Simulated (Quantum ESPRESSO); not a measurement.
## BaO2 under changes of volume

One of the cells (18.744 Å³/atom); the others are scaled copies at fixed shape and fractional positions:

```
Ba O
1.0
     1.93770   -3.96047    0.00000
     1.93770    3.96047    0.00000
     0.00000    0.00000    3.66374
Ba O
1 2
Direct
  0.00000 0.00000 0.00000
  0.59615 0.40385 0.50000
  0.40385 0.59615 0.50000
```

The cell comes from a database or a generator and needn't be the stable form of this composition.

- Program: Quantum ESPRESSO 7.5
- Functional: PBEsol
- Potentials or basis: GBRV 1.5 PBEsol
- Cutoff: 612 eV
- Density cutoff: 4898 eV
- k mesh: 8 × 8 × 7
- Occupations: fermi-dirac, width 0.05 eV
- Spin: no spin polarisation

```tsv
volume (Å³/atom)	energy over the lowest point (meV/atom)	pressure (GPa)	gap on the mesh (eV)
17.620	0.00	0.1	2.28
17.994	1.40	-1.5	2.30
18.369	?	?	?
18.744	14.60	-4.2	2.33
19.119	25.64	-5.4	2.35
19.494	39.22	-6.4	2.36
19.869	55.04	-7.3	2.37
```

**Question.** What does the run at 18.369 Å³/atom give?

**Answer.** Energy over the lowest point 6.40 meV/atom; pressure -2.9 GPa; gap on the mesh 2.32 eV.

Worked out: A Birch-Murnaghan fit of order 3 (a polynomial in V^(-2/3)) to the other rows has its minimum at 17.67 Å³/atom with B0 = V·E''(V) = 80 GPa and B' = 4.6 at fixed shape and positions, which overstates the stiffness. It gives 6.40 meV/atom at 18.369 Å³/atom, against the run's 6.40, and -dE/dV = -2.8 GPa, against -2.9. A straight line through the other rows of the gap, of slope 0.76 eV per unit of ln V, gives 2.31 eV, against the run's 2.32.

Energies are extrapolated to zero smearing.

Caveats: spin-orbit coupling is left out, which moves the levels of the heavy elements; an odd mesh through Γ misses points on the zone boundary, where band edges often lie.

Cost: 7 timed runs behind this (PBEsol single point; inputs of 3 atoms) needed 17 to 19 s of wall time each (median 18 s), on 2 MPI ranks of Intel Xeon 6975P-C (Granite Rapids). Launch command: `OMP_NUM_THREADS=1 mpirun -n 2 pw.x -nk 2 -in pw.in > pw.out`. The hosts were shared, so the times are rough.
